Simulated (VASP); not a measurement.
# GdMg (Pm-3m) in VASP: further runs, part 2 of 2

VASP 6.6.1.

## (3) Single point, PBEsol, collinear spin, ferromagnetic start

INCAR

```
  PREC = Accurate
  ENCUT = 700
  EDIFF = 1E-6
  ISMEAR = 0
  SIGMA = 0.1
  LREAL = F
  LASPH = T
  NELM = 100
  ALGO = Normal
  ISIF = 2
  LWAVE = F
  LCHARG = F
  ISPIN = 2
  MAGMOM = 7 0
  LORBIT = 11
  LMAXMIX = 6
  GGA = PS
  NBANDS = 20
  ADDGRID = F
```

KPOINTS

```
Automatic mesh
0
Gamma
  5 5 5
```

POSCAR

```
GdMg
1.0
    3.8240000000      0.0000000000      0.0000000000
    0.0000000000      3.8240000000      0.0000000000
    0.0000000000      0.0000000000      3.8240000000
Gd Mg
1 1
Direct
    0.0000000000      0.0000000000      0.0000000000
    0.5000000000      0.5000000000      0.5000000000
```

Potentials or basis: VASP PAW PBE potentials, release 64 (Gd_3, Mg_sv), 4f in core.

On the command line:

```bash
cat potpaw_PBE.64/Gd_3/POTCAR potpaw_PBE.64/Mg_sv/POTCAR > POTCAR
mpirun -np 1 vasp_std > vasp.out
```

OUTCAR:

```text
PREC = Accurate
   ENCUT = 700
   EDIFF = 1E-6
   ISMEAR = 0
   LREAL = F
   LASPH = T
   NELM = 100
   ISIF = 2
   ISPIN = 2
   LORBIT = 11
   GGA = PS

 Found     10 irreducible k-points:

 Following reciprocal coordinates:
            Coordinates               Weight
  0.000000  0.000000  0.000000      1.000000
  0.200000  0.000000  0.000000      6.000000
  0.400000  0.000000  0.000000      6.000000
  0.200000  0.200000  0.000000     12.000000
  0.400000  0.200000  0.000000     24.000000
  0.400000  0.400000  0.000000     12.000000
   k-points           NKPTS =     10   k-points in BZ     NKDIM =     10   number of bands    NBANDS=     20
   number of dos      NEDOS =    301   number of ions     NIONS =      2
   total plane-waves  NPLWV =  46656
   dimension x,y,z NGX =    36 NGY =   36 NGZ =   36
   dimension x,y,z NGXF=    72 NGYF=   72 NGZF=   72
   ions per type =               1   1
   NGX,Y,Z   is equivalent  to a cutoff of  15.65, 15.65, 15.65 a.u.
   NGXF,Y,Z  is equivalent  to a cutoff of  31.30, 31.30, 31.30 a.u.
 SYSTEM =  unknown system
   PREC   = accura    normal or accurate (medium, high low for compatibility)
   ISTART =      0    job   : 0-new  1-cont  2-samecut
   ICHARG =      2    charge: 1-file 2-atom 10-const
[... 209 lines left out ...]
      1     -72.3804      1.00000
      2     -39.3358      1.00000
      3     -39.3358      1.00000
      4     -39.3358      1.00000
      5     -19.2311      1.00000
      6     -19.2311      1.00000
[... 127 lines left out ...]
     19      11.8952      0.00000
     20      12.8785      0.00000

 [... further k-points ...]
[... 5 lines left out ...]
  --------------------------------------------------------------------------------------
  -------------------------------------------------------------------------------------
  Total       -0.8298477     -0.8298477     -0.8298477      0.0000000      0.0000000      0.0000000
  in kB      -23.7769047    -23.7769047    -23.7769047      0.0000000      0.0000000      0.0000000
  external PRESSURE =     -23.7769047 kB  Pullay stress =       0.0000000 kB

 VOLUME and BASIS-vectors are now :
 -----------------------------------------------------------------------------
  energy-cutoff  :      700.00
  volume of cell :       55.92
      direct lattice vectors                 reciprocal lattice vectors
     3.824000000  0.000000000  0.000000000     0.261506276  0.000000000  0.000000000
     0.000000000  3.824000000  0.000000000     0.000000000  0.261506276  0.000000000
     0.000000000  0.000000000  3.824000000     0.000000000  0.000000000  0.261506276

 POSITION                                       TOTAL-FORCE (eV/Angst)
 -----------------------------------------------------------------------------------
      0.00000      0.00000      0.00000         0.000000      0.000000      0.000000
      1.91200      1.91200      1.91200         0.000000      0.000000      0.000000
 -----------------------------------------------------------------------------------
    total drift:                                0.000000      0.000000      0.000000

  FREE ENERGIE OF THE ION-ELECTRON SYSTEM (eV)
  ---------------------------------------------------
  free  energy   TOTEN  =        -6.9251664869 eV

  energy  without entropy=       -6.9112639452  energy(sigma->0) =       -6.91821522

 total charge

# of ion       s       p       d       tot
------------------------------------------
    1        0.292   6.262   1.076   7.630
    2        2.126   5.991   0.006   8.123
--------------------------------------------------
tot          2.419  12.253   1.082  15.753

 magnetization (x)

# of ion       s       p       d       tot
------------------------------------------
    1       -0.000   0.000   0.000   0.000
    2       -0.000   0.000   0.000   0.000
--------------------------------------------------
tot         -0.000   0.000   0.000   0.000
```

OSZICAR:

```text
N       E                     dE             d eps       ncg     rms          rms(c)
DAV:   1     0.143899185830E+03    0.14390E+03   -0.12145E+04   840   0.114E+03
DAV:   2     0.126477609917E+02   -0.13125E+03   -0.12837E+03   864   0.321E+02
DAV:   3    -0.167860660705E+01   -0.14326E+02   -0.14039E+02  1412   0.597E+01
DAV:   4    -0.204158780104E+01   -0.36298E+00   -0.36020E+00   936   0.900E+00
DAV:   5    -0.204955775867E+01   -0.79700E-02   -0.79687E-02  1056   0.116E+00    0.272E+01
DAV:   6    -0.639724748835E+01   -0.43477E+01   -0.11911E+00   884   0.541E+00    0.141E+01
DAV:   7    -0.687866867430E+01   -0.48142E+00   -0.55306E-01   872   0.316E+00    0.717E+00
DAV:   8    -0.692143741017E+01   -0.42769E-01   -0.26734E-01   900   0.182E+00    0.280E+00
DAV:   9    -0.692322472200E+01   -0.17873E-02   -0.17026E-02   900   0.643E-01    0.457E-01
DAV:  10    -0.692529437043E+01   -0.20696E-02   -0.36249E-03   896   0.216E-01    0.179E-01
DAV:  11    -0.692516860117E+01    0.12577E-03   -0.19134E-03   968   0.154E-01    0.104E-01
DAV:  12    -0.692516597912E+01    0.26221E-05   -0.22644E-04   928   0.764E-02    0.372E-02
DAV:  13    -0.692516620073E+01   -0.22161E-06   -0.14127E-05   904   0.253E-02    0.182E-02
DAV:  14    -0.692516648687E+01   -0.28614E-06   -0.30262E-06   968   0.131E-02
   1 F= -.69251665E+01 E0= -.69182152E+01  d E =-.139025E-01  mag=    -0.0000
```

stdout:

```text
POSCAR found type information on POSCAR GdMg
 POSCAR found :  2 types and       2 ions
 scaLAPACK will be used
 -----------------------------------------------------------------------------
|                                                                             |
|                                                                             |
|     You enforced a specific xc type in the INCAR file but a different       |
|     I HOPE YOU KNOW WHAT YOU ARE DOING!                                     |
|                                                                             |
 -----------------------------------------------------------------------------

 LDA part: xc-table for (Slater+PW92), standard interpolation
 POSCAR, INCAR and KPOINTS ok, starting setup
 FFT: planning ... GRIDC
 FFT: planning ... GRID_SOFT
 FFT: planning ... GRID
 WAVECAR not read
 entering main loop
```

Run time: 17 s. Hardware: 1 thread of Intel Xeon Platinum 8559C (Emerald Rapids), shared host; peak memory 0.25 GiB.

These settings aren't checked as converged: the numbers below hold their error.

What came out:

| Quantity | Value |
| --- | --- |
| Free energy | -6.9252 eV |
| Pressure | -2.4 GPa |
| Band gap on the k mesh | none (metal or under the smearing width) |
| Net moment | 0.00 μB per cell |
| Valence electrons inside the program's atomic spheres | Gd 7.63; Mg 8.12 |

Caveat: the PAW data sets were made with another functional, which shifts forces and pressure a little; spin-orbit coupling is left out, which moves the levels of the heavy elements; the 4f electrons are frozen in the core as for a trivalent ion, so they carry no moment and show no levels.

## (4) Single point, PBEsol, collinear spin, ferromagnetic start

INCAR is that of step 3.

KPOINTS is that of step 3.

POSCAR

```
GdMg
1.0
    3.8240000000      0.0000000000      0.0000000000
    0.0000000000      3.8240000000      0.0000000000
    0.0000000000      0.0000000000      3.8240000000
Gd Mg
1 1
Direct
    0.0019650000     -0.0238950000     -0.0345280000
    0.4998400000      0.5175040000      0.5105580000
```

On the command line:

```bash
cat potpaw_PBE.64/Gd_3/POTCAR potpaw_PBE.64/Mg_sv/POTCAR > POTCAR
mpirun -np 1 vasp_std > vasp.out
```

Run time: 68 s. Hardware: 1 thread of Intel Xeon Platinum 8559C (Emerald Rapids), shared host; peak memory 0.35 GiB.

These settings aren't checked as converged: the numbers below hold their error.

What came out:

```yaml
Free_energy: -6.8360 eV
Pressure: -1.8 GPa
Largest_force: 0.773 eV/Å
Band_gap_on_the_k_mesh: none (metal or under the smearing width)
Net_moment: 0.00 μB per cell
Valence_electrons_inside_the_program's_atomic_spheres: Gd 7.64; Mg 8.13
```

Caveat: the PAW data sets were made with another functional, which shifts forces and pressure a little; spin-orbit coupling is left out, which moves the levels of the heavy elements; the 4f electrons are frozen in the core as for a trivalent ion, so they carry no moment and show no levels.

## (5) Single point, PBEsol, collinear spin, ferromagnetic start

INCAR, as its differences from that of step 4:

```diff
@@ -1,3 +1,3 @@
   PREC = Accurate
-  ENCUT = 700
+  ENCUT = 550
   EDIFF = 1E-6
```

KPOINTS

```
Automatic mesh
0
Gamma
  6 6 6
```

POSCAR

```
GdMg
1.0
    3.8240000000      0.0000000000      0.0000000000
    0.0000000000      3.8240000000      0.0000000000
    0.0000000000      0.0000000000      3.8240000000
Gd Mg
1 1
Direct
    0.0000000000      0.0000000000      0.0000000000
    0.5000000000      0.5000000000      0.5000000000
```

On the command line:

```bash
cat potpaw_PBE.64/Gd_3/POTCAR potpaw_PBE.64/Mg_sv/POTCAR > POTCAR
mpirun -np 1 vasp_std > vasp.out
```

Run time: 21 s. Hardware: 1 thread of Intel Xeon Platinum 8559C (Emerald Rapids), shared host; peak memory 0.2 GiB.

The run converged, but some of its settings lie outside the range that counts as converged, so its numbers aren't taken as properties of the crystal.

What came out:

| Property | Result |
| --- | --- |
| Free energy | -6.9424 eV |
| Band gap on the k mesh | none (metal or under the smearing width) |
| Net moment | 0.00 μB per cell |
| Valence electrons inside the program's atomic spheres | Gd 7.62; Mg 8.12 |

Caveat: the cutoff is under 1.25 times the usual one of these potentials, so pressure, stress and relaxed cells hold a basis-set (Pulay) error; the PAW data sets were made with another functional, which shifts forces and pressure a little; spin-orbit coupling is left out, which moves the levels of the heavy elements; the 4f electrons are frozen in the core as for a trivalent ion, so they carry no moment and show no levels.

## (6) Single point, PBEsol, collinear spin, ferromagnetic start

INCAR is that of step 5.

KPOINTS is that of step 5.

POSCAR

```
GdMg
1.0
    3.8240000000      0.0000000000      0.0000000000
    0.0000000000      3.8240000000      0.0000000000
    0.0000000000      0.0000000000      3.8240000000
Gd Mg
1 1
Direct
    0.0019650000     -0.0238950000     -0.0345280000
    0.4998400000      0.5175040000      0.5105580000
```

Potentials or basis: VASP PAW PBE potentials, release 64 (Gd_3, Mg_sv), 4f in core.

On the command line:

```bash
cat potpaw_PBE.64/Gd_3/POTCAR potpaw_PBE.64/Mg_sv/POTCAR > POTCAR
mpirun -np 1 vasp_std > vasp.out
```

It took 97 s on 1 thread of Intel Xeon Platinum 8559C (Emerald Rapids), shared host; peak memory 0.33 GiB.

The run converged, but some of its settings lie outside the range that counts as converged, so its numbers aren't taken as properties of the crystal.

Results:

```yaml
Free_energy: -6.8519 eV
Largest_force: 0.785 eV/Å
Band_gap_on_the_k_mesh: none (metal or under the smearing width)
Net_moment: 0.00 μB per cell
Valence_electrons_inside_the_program's_atomic_spheres: Gd 7.63; Mg 8.12
```

Caveat: the cutoff is under 1.25 times the usual one of these potentials, so pressure, stress and relaxed cells hold a basis-set (Pulay) error; the PAW data sets were made with another functional, which shifts forces and pressure a little; spin-orbit coupling is left out, which moves the levels of the heavy elements; the 4f electrons are frozen in the core as for a trivalent ion, so they carry no moment and show no levels.
